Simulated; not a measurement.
# HfSiSe: LAPW beside PAW, part 2 of 2

The same cell of HfSiSe is computed with LAPW, all electrons, PAW on the default files and all-electron PAW on datasets made for the crystal, to set the results side by side.

DFT PBE; a database cell (COD). «Crystal datasets» are all-electron PAW datasets made for this crystal. Earlier steps stand in the parts before.

## (3) PAW on the default files

File input.yaml:

```yaml
crystal:
  lattice:
    - [3.63, 0.0, 0.0]
    - [0.0, 3.63, 0.0]
    - [0.0, 0.0, 8.32]
  atoms:
    - { symbol: Hf, position: [0.0, 0.5, 0.259] }
    - { symbol: Hf, position: [0.5, 0.0, 0.741] }
    - { symbol: Si, position: [0.0, 0.0, 0.0] }
    - { symbol: Si, position: [0.5, 0.5, 0.0] }
    - { symbol: Se, position: [0.0, 0.5, 0.615] }
    - { symbol: Se, position: [0.5, 0.0, 0.385] }
kpoints:
  mp_grid: { grid: [7, 7, 3] }
  band_path:
    path:
      - [0.0, 0.0, 0.0]
      - [0.0, 0.5, 0.0]
      - [0.5, 0.5, 0.0]
      - [0.0, 0.0, 0.0]
      - [0.0, 0.0, 0.5]
      - [0.0, 0.5, 0.5]
      - [0.5, 0.5, 0.5]
      - [0.0, 0.0, 0.5]
      - [0.0, 0.5, 0.0]
    npoints: 8
scf:
  occupations: { method: fermi_dirac, width: 0.03 }
hamiltonian:
  xc: pbe
  pseudopotentials: { kind: paw }
output:
  forces: true
  stress: true
  eigenvalues: true
  efg: { contact_densities: true }
  populations: true
  bader: true
  dos: { projected: true, de: 0.2, e_range: [-14, 8] }
```

What it wrote:

```text
Hf: output.efg is read without spin–orbit coupling, which moves field gradients at and beside such atoms by some per cent and up to a factor of two; PAW files take it under magnetization.noncollinear and magnetization.spin_orbit
Engine: dft
Pseudopotentials: kind: paw
Pseudopotential: Hf, paw, valence charge 26, recommended cutoff 420 eV (normal)
Pseudopotential: Si, paw, valence charge 4, recommended cutoff 420 eV (normal)
Pseudopotential: Se, paw, valence charge 16, recommended cutoff 420 eV (normal)
Functional definition: PBE
  parameter kappa = 0.804
  parameter beta = 0.06672455060314922
  exchange = pbe_x(kappa = kappa, mu = beta*pi^2/3)
  correlation = pbe_c(beta = beta)
Crystal: 6 atoms, lattice volume = 109.632 Å³
Basis set: ecut = 420 eV, 2123 PW (Γ), exchange–correlation on 50×50×120 points (8 copies of the dense FFT grid, shifted against one another)
Bands: 56, of which v1, the nominal top of the filled ones, is band 46 counted from 1 (45 counted from 0)
Symmetry: 16 space group operations
Space group: P4/nmm (ITA 129), of the structure as read, at distance tolerance 4.8e-5 Å
k-points: 20 of 147
Non-local potential: Hf, projectors of the file, l = 0: 3, l = 1: 2, l = 2: 2, l = 3: 3
Non-local potential: Si, projectors of the file, l = 0: 2, l = 1: 2, l = 2: 2
Non-local potential: Se, projectors of the file, l = 0: 2, l = 1: 2, l = 2: 3, l = 3: 1
PAW form: soft (Blöchl's): semilocal exchange-correlation on the pseudo side does not see the compensation charge
PAW one-centre angular grid: Hf, 590 points (default); XC on 64 Gauss nodes
PAW one-centre angular grid: Si, 110 points (default); XC on 64 Gauss nodes
PAW one-centre angular grid: Se, 590 points (default); XC on 64 Gauss nodes
Initial density: superposition of atomic densities (neutral atoms: chi_scale 0, normalization atom), corrected by the library's trained network
Initial wavefunctions: pseudopotential atomic-orbital guess
Functional: x = pbe(κ = 0.804, μ = 0.2195149727645171), c = pbe(β = 0.06672455060314922)
SCF iter   1: F=—  HF=-43658.385551 eV  |F-HF|=—  |Δ(HF+E_count)|=         —  Δρ=3.90e-3  dr2=2.92e-2  ethr=1.77e-3  ⟨swp⟩=5.9  Hψ=3874  notcnv=0  defer=3
preconditioner: auto → Kerker (q_TF=auto, 2.650 Å⁻¹)  [metal: Δε(μ)=0.037 eV  Ē_g=12.017 eV  σ=0.030 eV  W_gap=0.30  n_scr=38 (ndim 8)  ℏωp=26.5 eV  f_vac=0.000  D(μ)=1.68/eV (n_scr^D=4)]
SCF iter   2: F=—  HF=-43658.385935 eV  |F-HF|=—  |Δ(HF+E_count)|=   3.84e-4  Δρ=2.16e-3  dr2=8.51e-3  ethr=3.18e-5  ⟨swp⟩=2.0  Hψ=1573  notcnv=0  defer=56
SCF iter   3: F=—  HF=-43658.387026 eV  |F-HF|=—  |Δ(HF+E_count)|=   1.09e-3  Δρ=6.01e-4  dr2=1.08e-3  ethr=9.26e-6  ⟨swp⟩=2.0  Hψ=1712  notcnv=0  defer=56
SCF iter   4: F=—  HF=-43658.386502 eV  |F-HF|=—  |Δ(HF+E_count)|=   5.24e-4  Δρ=3.33e-4  dr2=4.41e-4  ethr=1.17e-6  ⟨swp⟩=2.0  Hψ=1976  notcnv=0  defer=56
SCF iter   5: F=—  HF=-43658.386457 eV  |F-HF|=—  |Δ(HF+E_count)|=   4.48e-5  Δρ=1.15e-4  dr2=7.52e-5  ethr=4.79e-7  ⟨swp⟩=2.0  Hψ=1235  notcnv=0  defer=56
SCF iter   6: F=—  HF=-43658.386418 eV  |F-HF|=—  |Δ(HF+E_count)|=   3.92e-5  Δρ=5.71e-5  dr2=8.19e-6  ethr=8.18e-8  ⟨swp⟩=2.0  Hψ=1904  notcnv=0  defer=56
SCF iter   7: F=—  HF=-43658.386417 eV  |F-HF|=—  |Δ(HF+E_count)|=   1.22e-6  Δρ=2.85e-5  dr2=3.31e-6  ethr=8.90e-9  ⟨swp⟩=2.0  Hψ=1964  notcnv=0  defer=56
SCF iter   8: F=—  HF=-43658.386416 eV  |F-HF|=—  |Δ(HF+E_count)|=   4.87e-7  Δρ=8.03e-6  dr2=1.20e-7  ethr=3.60e-9  ⟨swp⟩=2.0  Hψ=1244  notcnv=0  defer=56
SCF iter   9: F=-43658.386416 eV  HF=-43658.386416 eV  |F-HF|=2.20e-8  |Δ(HF+E_count)|=   3.15e-8  Δρ=3.01e-6  dr2=2.20e-8  ethr=1.09e-10  ⟨swp⟩=8.7  Hψ=4547  notcnv=0
SCF 1 converged in 9 iterations: F = -43658.386416 eV  dr2 = 2.20e-8
NSCF: frozen V_eff on 65 k-points
SCF converged after 9 iterations
Free energy (F): -43658.386416 eV
Harris-Foulkes:  -43658.386416 eV  (|F-HF|=2.20e-8)
Internal energy: -43658.381649 eV  (E = F + TS)
E sigma→0 (E₀):  -43658.384033 eV
Entropy (-TS):   -0.004768 eV (-0.795 meV/atom)
Fermi energy:    15.680014 eV
--- Per-component energies (eV) ---
  E_band       = -676.823302
  E_kinetic    = 1166.697283
  E_local      = -17728.070896  (includes V_loc(G=0)·N_el)
  E_nonlocal   = -3630.540748
  E_hartree    = 8527.430785
  E_xc         = -921.583964
  E_vxc        = -826.519140  (∫ρ·V_xc dr)
  E_paw        = -18699.932199  (= ΣΔE_a)
  E_vpaw       = 3286.751906  (= ΣTr[D̂ρ^β])
  E_aug_tail   = -0.001203  (compensation charges beyond the density's cutoff)
  E_ewald      = -12372.380708
  E_smearing   = -0.004768  (= −TS)
  E_closure    = -0.000000  (closes the sum)
  Σ components = -43658.386416   (vs F -43658.386416, Δ=0.00e0)
--- Forces (eV/Å), atoms counted from 1 ---
  atom   1  Hf     0.00000000     0.00000000    -0.37180713
  atom   2  Hf     0.00000000     0.00000000     0.37180713
  atom   3  Si     0.00000000     0.00000000    -0.00000000
  atom   4  Si     0.00000000     0.00000000     0.00000000
  atom   5  Se     0.00000000     0.00000000     0.37033135
  atom   6  Se     0.00000000     0.00000000    -0.37033135
  max |Σ_I F_I| component: 1.11e-16 eV/Å
--- Stress (GPa, compression-positive) ---
       -0.478006       0.000000       0.000000
        0.000000      -0.478006       0.000000
        0.000000       0.000000      -1.699278
  P = ⅓ Tr σ = -0.8851 GPa (-8.851 kbar)
--- PAW observables at the nuclei: V_zz in 10²¹ V/m², potentials from the cell's mean, atoms counted from 1 ---
  atom   1  Hf V_zz =    -5.520599   η = 0.0000   by run symmetry: allowed
            electrostatic potential = -14178.830514 V   contact ρ = 7528538.759725 e/Å³
  atom   2  Hf V_zz =    -5.520599   η = 0.0000   by run symmetry: allowed
            electrostatic potential = -14178.830514 V   contact ρ = 7528538.759725 e/Å³
  atom   3  Si V_zz =    -4.726177   η = 0.0000   by run symmetry: allowed
            electrostatic potential = -1366.941713 V   contact ρ = 12811.226716 e/Å³
  atom   4  Si V_zz =    -4.726177   η = 0.0000   by run symmetry: allowed
            electrostatic potential = -1366.941713 V   contact ρ = 12811.226716 e/Å³
  atom   5  Se V_zz =    -0.784891   η = 0.0000   by run symmetry: allowed
            electrostatic potential = -4716.427959 V   contact ρ = 262877.019823 e/Å³
  atom   6  Se V_zz =    -0.784891   η = 0.0000   by run symmetry: allowed
            electrostatic potential = -4716.427959 V   contact ρ = 262877.019823 e/Å³
--- Band table (eV; the first three rows and the last of 20) ---
  k-point 0: bands = ["-47.0968", "-47.0967", "-32.8304", "-32.8273", "-32.8231", "-32.8214", "-32.8174", "-32.8174", "-32.8144", "-32.8140", "-32.8140", "-32.8123", "-15.7696", "-15.7485", "-15.7371", "-15.7371", "-15.7351", "-15.7351", "0.1464", "1.8742", "2.9066", "2.9066", "2.9068", "2.9068", "2.9251", "2.9274", "2.9293", "2.9326", "2.9334", "2.9357", "2.9357", "2.9388", "2.9388", "2.9676", "4.0541", "9.8553", "10.0479", "11.7680", "11.7680", "12.3577", "13.0569", "13.0569", "13.5208", "13.9276", "13.9276", "14.4632", "15.3934", "16.3364", "17.1329", "17.1329", "17.3709", "17.5934", "17.8900", "19.5622", "20.2524", "20.2524"]
  k-point 1: bands = ["-47.0968", "-47.0967", "-32.8304", "-32.8273", "-32.8231", "-32.8214", "-32.8174", "-32.8174", "-32.8144", "-32.8140", "-32.8140", "-32.8123", "-15.7651", "-15.7530", "-15.7368", "-15.7368", "-15.7354", "-15.7354", "0.1781", "1.7956", "2.9067", "2.9067", "2.9067", "2.9067", "2.9256", "2.9269", "2.9286", "2.9328", "2.9332", "2.9365", "2.9365", "2.9380", "2.9380", "2.9605", "4.1291", "9.1449", "11.3800", "11.7997", "11.7997", "12.4215", "12.9518", "12.9518", "13.2161", "13.3637", "13.9922", "13.9922", "15.9247", "16.6636", "17.2835", "17.2835", "17.4236", "17.5348", "17.6398", "19.3168", "19.8754", "19.8754"]
  k-point 2: bands = ["-47.0962", "-47.0961", "-32.8304", "-32.8276", "-32.8229", "-32.8213", "-32.8173", "-32.8172", "-32.8143", "-32.8142", "-32.8141", "-32.8124", "-15.7670", "-15.7618", "-15.7585", "-15.7464", "-15.7344", "-15.7326", "0.3186", "1.9462", "2.9054", "2.9067", "2.9090", "2.9091", "2.9263", "2.9280", "2.9301", "2.9316", "2.9323", "2.9338", "2.9360", "2.9363", "2.9387", "2.9709", "4.2496", "9.5497", "10.0486", "10.9218", "11.8133", "11.8155", "12.5469", "13.1601", "13.5862", "13.7095", "14.1745", "14.5205", "16.0094", "16.5999", "16.6354", "17.2730", "17.5950", "18.2119", "18.7062", "19.0079", "19.9254", "20.2022"]
  k-point 19: bands = ["-47.0908", "-47.0908", "-32.8294", "-32.8292", "-32.8206", "-32.8205", "-32.8181", "-32.8179", "-32.8140", "-32.8139", "-32.8128", "-32.8127", "-15.8393", "-15.8383", "-15.8372", "-15.8362", "-15.7298", "-15.7293", "1.8275", "1.9365", "2.9107", "2.9108", "2.9112", "2.9113", "2.9274", "2.9276", "2.9305", "2.9309", "2.9333", "2.9339", "2.9406", "2.9407", "2.9763", "2.9875", "7.5323", "8.4343", "8.9730", "9.2065", "9.8650", "10.3646", "11.4149", "11.7924", "11.8690", "12.0200", "13.1935", "13.4430", "16.8481", "16.9334", "18.2367", "18.6093", "18.9787", "19.0788", "19.6270", "19.7509", "20.3006", "20.5970"]
--- Löwdin populations: 6 sites ---
  site symbol       q [e]
     0     Hf     25.5951
     1     Hf     25.5951
     2     Si      4.0980
     3     Si      4.0980
     4     Se     16.1663
     5     Se     16.1663
  spilling = 0.003056 (of n_electrons = 92.000000)
--- Bader charges: 6 sites ---
  site symbol  charge [e]  shift [e]
     0     Hf      1.6504     0.0004
     1     Hf      1.6504     0.0004
     2     Si     -0.6207     0.0000
     3     Si     -0.6208     0.0000
     4     Se     -1.0296     0.0004
     5     Se     -1.0296     0.0004
  estimated error of the sums over rays = 6.5e-4 e
```

Run time: 48 s. Hardware: 2 threads, shared host.

This run gives: pressure -0.89 GPa; no gap; largest force 0.372 eV/Å; Vzz Hf1 -5.52 (η = 0.00), Si3 -4.73 (η = 0.00), Se5 -0.78 (η = 0.00) (10²¹ V/m²).

```
atom  Bader charge (e)  basin volume (Å³)
 Hf1             +1.65              13.85
 Si3             -0.62              18.18
 Se5             -1.03              22.78
```

## (4) All-electron PAW on datasets made for the crystal

Changes to input.yaml since step 3:

```diff
@@ -30,3 +30,3 @@
   xc: pbe
-  pseudopotentials: { kind: paw }
+  pseudopotentials: { kind: all_electron, datasets: crystal }
 output:
@@ -36,4 +36 @@
   efg: { contact_densities: true }
-  populations: true
-  bader: true
-  dos: { projected: true, de: 0.2, e_range: [-14, 8] }
```

What it wrote:

```text
hamiltonian.pseudopotentials.datasets: crystal makes datasets for this crystal and solves the spheres of its atoms anew in each pass: cutoff 380.0 eV, the density's 1520.0 eV; for an error of 0.50 meV an atom under PBE, 3.0 meV for the cell; an energy difference from a run of another recipe may be off by several times the error for the cell, under r2SCAN by more, where some 0.1 meV an atom stays at smaller errors; Si in spheres of 1.281 Å, 4 of its electrons in bands; Se in spheres of 1.376 Å, 6 of its electrons in bands, 10 on its site; Hf in spheres of 1.376 Å, 26 of its electrons in bands; only band paths and densities of states list, in semicore columns, the levels of the semicore shells that are solved separately: 3d of Se
Hf: output.efg is read without spin–orbit coupling, which moves field gradients at and beside such atoms by some per cent and up to a factor of two; PAW files take it under magnetization.noncollinear and magnetization.spin_orbit
[... 2 set-up lines as earlier in the session ...]
Pseudopotential: Hf, paw, valence charge 26, recommended cutoff 380 eV (normal), Koelling and Harmon's equation, gaussian nucleus
Pseudopotential: Si, paw, valence charge 4, recommended cutoff 380 eV (normal), Koelling and Harmon's equation, gaussian nucleus
Pseudopotential: Se, paw, valence charge 16, recommended cutoff 380 eV (normal), Koelling and Harmon's equation, gaussian nucleus
[... 5 set-up lines as earlier in the session ...]
Crystal: 6 atoms, lattice volume = 109.632 Å³
Basis set: ecut = 380 eV, 1855 PW (Γ), exchange–correlation on 48×48×108 points (8 copies of the dense FFT grid, shifted against one another)
Bands: 44, of which v1, the nominal top of the filled ones, is band 36 counted from 1 (35 counted from 0)
[... 2 set-up lines as earlier in the session ...]
k-points: 20 of 147
Non-local potential: Hf, projectors of the file, l = 0: 2, l = 1: 2, l = 2: 1, l = 3: 2
Non-local potential: Si, projectors of the file, l = 0: 1, l = 1: 1
Non-local potential: Se, projectors of the file, l = 0: 1, l = 1: 1
[... 1 set-up line as earlier in the session ...]
PAW one-centre angular grid: Hf, 590 points (default); XC on its mesh's 1825 points in the sphere
PAW one-centre angular grid: Si, 110 points (default); XC on its mesh's 1977 points in the sphere
PAW one-centre angular grid: Se, 110 points (default); XC on its mesh's 1903 points in the sphere
Initial density: superposition of atomic densities (neutral atoms: chi_scale 0, normalization atom)
[... 2 set-up lines as earlier in the session ...]
iter 1 solved again at ethr=7.71e-3 eV; its pass at ethr=1.00e-1 eV (dr2=5.55e0 eV) is discarded
SCF iter   1: F=—  HF=-968543.101887 eV  |F-HF|=—  |Δ(HF+E_count)|=         —  Δρ=3.88e-2  dr2=5.39e0  ethr=7.71e-3  ⟨swp⟩=4.2  Hψ=4344  notcnv=0
preconditioner: auto → Resta (q_TF=auto, 2.544 Å⁻¹)  ε∞=6.5  [insulator: Δε(μ)=0.119 eV  Ē_g=11.328 eV  σ=0.030 eV  W_gap=0.65  n_scr=30 (ndim 8)  ℏωp=26.5 eV  f_vac=0.001  D(μ)=0.25/eV (n_scr^D=0)  ε∞_Penn≈6.5]
SCF iter   2: F=—  HF=-968542.284485 eV  |F-HF|=—  |Δ(HF+E_count)|=   8.17e-1  Δρ=2.03e-2  dr2=7.32e-1  ethr=7.49e-3  ⟨swp⟩=3.5  Hψ=1972  notcnv=0
iter 3 solved again at ethr=5.36e-5 eV; its pass at ethr=1.02e-3 eV (dr2=3.86e-2 eV) is discarded
SCF iter   3: F=—  HF=-968542.240252 eV  |F-HF|=—  |Δ(HF+E_count)|=   4.42e-2  Δρ=6.23e-3  dr2=4.00e-2  ethr=5.36e-5  ⟨swp⟩=4.0  Hψ=4201  notcnv=0  defer=9
SCF iter   4: F=—  HF=-968542.234843 eV  |F-HF|=—  |Δ(HF+E_count)|=   5.41e-3  Δρ=4.52e-3  dr2=2.23e-2  ethr=5.36e-5  ⟨swp⟩=3.9  Hψ=2216  notcnv=0  defer=5
SCF iter   5: F=—  HF=-968542.244097 eV  |F-HF|=—  |Δ(HF+E_count)|=   9.25e-3  Δρ=1.31e-3  dr2=2.61e-3  ethr=3.09e-5  ⟨swp⟩=3.3  Hψ=1936  notcnv=0  defer=2
SCF iter   6: F=—  HF=-968542.243393 eV  |F-HF|=—  |Δ(HF+E_count)|=   7.04e-4  Δρ=4.71e-4  dr2=2.84e-4  ethr=3.63e-6  ⟨swp⟩=3.3  Hψ=1877  notcnv=0  defer=2
SCF iter   7: F=—  HF=-968542.243478 eV  |F-HF|=—  |Δ(HF+E_count)|=   8.46e-5  Δρ=1.38e-4  dr2=2.17e-5  ethr=3.94e-7  ⟨swp⟩=3.2  Hψ=2083  notcnv=0  defer=3
SCF iter   8: F=—  HF=-968542.243503 eV  |F-HF|=—  |Δ(HF+E_count)|=   2.50e-5  Δρ=4.64e-5  dr2=2.64e-6  ethr=3.01e-8  ⟨swp⟩=3.1  Hψ=1895  notcnv=0  defer=3
SCF iter   9: F=—  HF=-968542.243504 eV  |F-HF|=—  |Δ(HF+E_count)|=   5.54e-7  Δρ=1.72e-5  dr2=4.70e-7  ethr=3.66e-9  ⟨swp⟩=3.4  Hψ=1919  notcnv=0  defer=3
SCF iter  10: F=-968542.243503 eV  HF=-968542.243503 eV  |F-HF|=6.64e-9  |Δ(HF+E_count)|=   1.66e-7  Δρ=2.48e-6  dr2=5.47e-9  ethr=6.53e-10  ⟨swp⟩=3.1  Hψ=1939  notcnv=0  defer=3
SCF 1 converged in 10 iterations: F = -968542.243503 eV  dr2 = 5.47e-9
  Residual-converged pass: ⟨swp⟩=4.0  Hψ=1861  notcnv=0  max |occ|·‖R‖ = 6.5e-6 eV (tolerance 6.7e-6 eV)  dr2=5.95e-9  dr2_onsite=3.71e-8  max |Δocc| = 9.2e-10
NSCF: frozen V_eff on 65 k-points
SCF converged after 10 iterations
Free energy (F): -968542.243503 eV
Harris-Foulkes:  -968542.243503 eV  (|F-HF|=6.64e-9)
Internal energy: -968542.238736 eV  (E = F + TS)
E sigma→0 (E₀):  -968542.241120 eV
Entropy (-TS):   -0.004767 eV (-0.795 meV/atom)
Past the cutoff: the bands carry plane waves up to 1.75 times it, of which those up to 1.5 times it add -0.000413 eV an atom, each by itself; the spheres take 0.000270 eV an atom off the energy for waves past 1.75 times it
By the cutoff:   a pressure is off by up to 0.007 GPa (1.2 times the spheres' own share and the shells' term, over an atom's volume, and 0.004 GPa: a bound that held against runs at twice the plane waves)
Past the cutoffs: a stress includes 0.0025 GPa for waves and charges beyond them, in addition to the slope of what the spheres take
In the spheres:  the bands' charges fall short by 3.6e-7 e at most (sound up to 1e-3), those of shells solved beside the bands by 5.9e-9 e (sound up to 5e-4)
Fermi energy:    16.519911 eV
--- Per-component energies (eV) ---
  The terms above E_closure are by the made datasets' own strengths, without shells solved beside the bands.
--- Forces (eV/Å), atoms counted from 1 ---
  atom   1  Hf     0.00000000     0.00000000    -0.37284801
  atom   2  Hf     0.00000000     0.00000000     0.37284801
  atom   3  Si     0.00000000     0.00000000     0.00000000
  atom   4  Si     0.00000000     0.00000000     0.00000000
  atom   5  Se     0.00000000     0.00000000     0.36809445
  atom   6  Se     0.00000000     0.00000000    -0.36809445
  max |Σ_I F_I| component: 1.11e-16 eV/Å
--- Stress (GPa, compression-positive) ---
       -0.462319       0.000000       0.000000
        0.000000      -0.462319       0.000000
        0.000000       0.000000      -1.687353
  P = ⅓ Tr σ = -0.8707 GPa (-8.707 kbar)
  It holds what live shells' own plane waves past their cutoff add
--- PAW observables at the nuclei: V_zz in 10²¹ V/m², potentials from the cell's mean, atoms counted from 1 ---
  atom   1  Hf V_zz =    -5.600472   η = 0.0000   by run symmetry: allowed
            electrostatic potential = -14178.803387 V   contact ρ = 7525134.430220 e/Å³
  atom   2  Hf V_zz =    -5.600472   η = 0.0000   by run symmetry: allowed
            electrostatic potential = -14178.803387 V   contact ρ = 7525134.430220 e/Å³
  atom   3  Si V_zz =    -4.742160   η = 0.0000   by run symmetry: allowed
            electrostatic potential = -1366.754804 V   contact ρ = 12820.208521 e/Å³
  atom   4  Si V_zz =    -4.742160   η = 0.0000   by run symmetry: allowed
            electrostatic potential = -1366.754804 V   contact ρ = 12820.208521 e/Å³
  atom   5  Se V_zz =    -0.798006   η = 0.0000   by run symmetry: allowed
            electrostatic potential = -4716.375095 V   contact ρ = 262947.484387 e/Å³
  atom   6  Se V_zz =    -0.798006   η = 0.0000   by run symmetry: allowed
            electrostatic potential = -4716.375095 V   contact ρ = 262947.484387 e/Å³
--- Band table (eV; the first three rows and the last of 20) ---
  k-point 0: bands = ["-46.2623", "-46.2621", "-14.9327", "-14.9116", "-14.8985", "-14.8985", "-14.8965", "-14.8965", "0.9862", "2.7142", "3.7393", "3.7393", "3.7395", "3.7395", "3.7563", "3.7586", "3.7602", "3.7641", "3.7649", "3.7667", "3.7667", "3.7698", "3.7698", "3.7989", "4.8926", "10.6953", "10.8862", "12.6079", "12.6079", "13.1961", "13.8962", "13.8962", "14.3600", "14.7678", "14.7678", "15.3009", "16.2336", "17.1745", "17.9735", "17.9735"]
  k-point 1: bands = ["-46.2622", "-46.2622", "-14.9282", "-14.9161", "-14.8982", "-14.8982", "-14.8968", "-14.8968", "1.0179", "2.6356", "3.7394", "3.7394", "3.7394", "3.7394", "3.7568", "3.7581", "3.7596", "3.7643", "3.7647", "3.7675", "3.7675", "3.7690", "3.7690", "3.7917", "4.9677", "9.9841", "12.2188", "12.6396", "12.6396", "13.2599", "13.7910", "13.7910", "14.0544", "14.2027", "14.8324", "14.8324", "16.7646", "17.5017", "18.1242", "18.1242"]
  k-point 2: bands = ["-46.2617", "-46.2616", "-14.9298", "-14.9231", "-14.9202", "-14.9096", "-14.8958", "-14.8940", "1.1584", "2.7860", "3.7381", "3.7393", "3.7416", "3.7418", "3.7576", "3.7591", "3.7612", "3.7631", "3.7637", "3.7648", "3.7670", "3.7673", "3.7697", "3.8023", "5.0881", "10.3886", "10.8887", "11.7604", "12.6534", "12.6547", "13.3866", "13.9993", "14.4264", "14.5489", "15.0141", "15.3585", "16.8496", "17.4401", "17.4756", "18.1111"]
  k-point 19: bands = ["-46.2563", "-46.2563", "-15.0007", "-14.9997", "-14.9986", "-14.9975", "-14.8930", "-14.8924", "2.6670", "2.7759", "3.7434", "3.7435", "3.7439", "3.7440", "3.7584", "3.7586", "3.7615", "3.7619", "3.7643", "3.7648", "3.7718", "3.7719", "3.8080", "3.8193", "8.3708", "9.2726", "9.8128", "10.0463", "10.7043", "11.2036", "12.2542", "12.6321", "12.7081", "12.8594", "14.0318", "14.2813", "17.6887", "17.7740", "19.0764", "19.4499"]
```

Wall time 1.8 min (2 threads, shared host).

Result: pressure -0.87 GPa; no gap; largest force 0.373 eV/Å; Vzz Hf1 -5.60 (η = 0.00), Si3 -4.74 (η = 0.00), Se5 -0.80 (η = 0.00) (10²¹ V/m²).

```
atom  contact density (e/Å³)
 Hf1                 7525134
 Si3                12820.21
 Se5                262947.5
```

## (5) The methods compared

| method | pressure (GPa) | largest force (eV/Å) | Vzz Hf1 (10²¹ V/m²) | Vzz Si3 (10²¹ V/m²) | Vzz Se5 (10²¹ V/m²) | SCF cycles, all passes |
| --- | --- | --- | --- | --- | --- | --- |
| LAPW | -0.87 | 0.373 | – | – | – | 15 |
| PAW | -0.89 | 0.372 | -5.52 | -4.73 | -0.78 | 9 |
| crystal datasets | -0.87 | 0.373 | -5.60 | -4.74 | -0.80 | 10 |

## (6) What came out

The summary covers parts 1 to 2.

```
           quantity                                               value
           pressure   LAPW -0.87, PAW -0.89, crystal datasets -0.87 GPa
         gap (LAPW)                                                none
      largest force  LAPW 0.373, PAW 0.372, crystal datasets 0.373 eV/Å
Bader charges (PAW)                   Hf1 +1.65, Si3 -0.62, Se5 -1.03 e
```

In words: The pressure of -0.9 GPa pushes the cell to shrink, with the atoms held in place. Bands reach the Fermi level, so no gap opens at this level of theory, which can close a small real gap. Spin-orbit coupling is left out of this run, though the cell holds Hf; it can open or close small gaps. Hf 5d carries the largest share, 71 %, of the projected states within 0.3 eV of the Fermi level. The projection holds only the free atom's occupied shells (Hf 6s, Hf 5d, Si 3s, Si 3p, Se 4s, Se 4p in this range). The field gradient at Hf1, the largest by crystal datasets, is -5.52 by PAW and -5.60 by crystal datasets (10²¹ V/m²), within 5 %. No spin–orbit coupling: at heavy atoms the gradients can be off by tens of per cent for that reason. PAW lies -0.01 GPa from LAPW in pressure. The forces differ by at most 2 meV/Å in a component, on a largest force of 0.373 eV/Å. LAPW took about 3 times as long as PAW (2.5 min against 48 s, on a shared host and with the outputs that each input asks for).
